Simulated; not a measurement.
# TlBr under changes of volume

One of the cells (31.522 Å³/atom); the others are scaled copies at fixed shape and fractional positions:

```
Tl Br
1.0
     3.98000    0.00000    0.00000
     0.00000    3.98000    0.00000
     0.00000    0.00000    3.98000
Tl Br
1 1
Direct
  0.00000 0.00000 0.00000
  0.50000 0.50000 0.50000
```

| Item | Value |
| --- | --- |
| Program | unnamed code |
| Functional | PBEsol |
| Potentials or basis | all-electron LAPW, scalar-relativistic |
| Cutoff | 148 eV (chosen from the basis error) |
| Basis error allowed | 0.0005 eV/atom |
| k mesh | 7 × 7 × 7 |
| Occupations | fermi-dirac, width 0.05 eV |
| Spin | no spin polarisation |

```csv
volume (Å³/atom),energy over the lowest point (meV/atom),pressure (GPa),gap on the mesh (eV)
29.631,0.15,0.3,2.10
30.262,0.00,-0.2,2.13
30.892,1.95,-0.7,2.16
31.522,5.75,-1.2,2.19
32.153,?,?,?
32.783,18.01,-1.9,2.24
33.414,26.10,-2.2,2.27
```

Problem. What does the run at 32.153 Å³/atom give?

Solution. Energy over the lowest point 11.18 meV/atom; pressure -1.6 GPa; gap on the mesh 2.22 eV.

Worked out: A Birch-Murnaghan fit of order 3 (a polynomial in V^(-2/3)) to the other rows has its minimum at 29.99 Å³/atom with B0 = V·E''(V) = 27 GPa and B' = 5.2. It gives 11.17 meV/atom at 32.153 Å³/atom, against the run's 11.18, and -dE/dV = -1.6 GPa, against -1.6. A straight line through the other rows of the gap, of slope 1.4 eV per unit of ln V (its deformation potential), gives 2.22 eV, against the run's 2.22.

Energies are extrapolated to zero smearing.

Caveats: spin-orbit coupling is left out, which as a rule narrows the gap of such compounds by several tenths of an eV; an odd mesh through Γ misses points on the zone boundary, where band edges often lie.

Timing: 7 timed runs behind this (PBEsol single point; inputs of 2 atoms) took 6 to 6.4 s of wall time each (median 6.1 s), on one thread of Arm Neoverse V2. Launch command: `dft run input.yaml --threads 1 --pin off --max-ram 3072MiB --backend cpu --events-out ev --progress --plain --runs-dir out`. The hosts were shared, and the program was a development build.
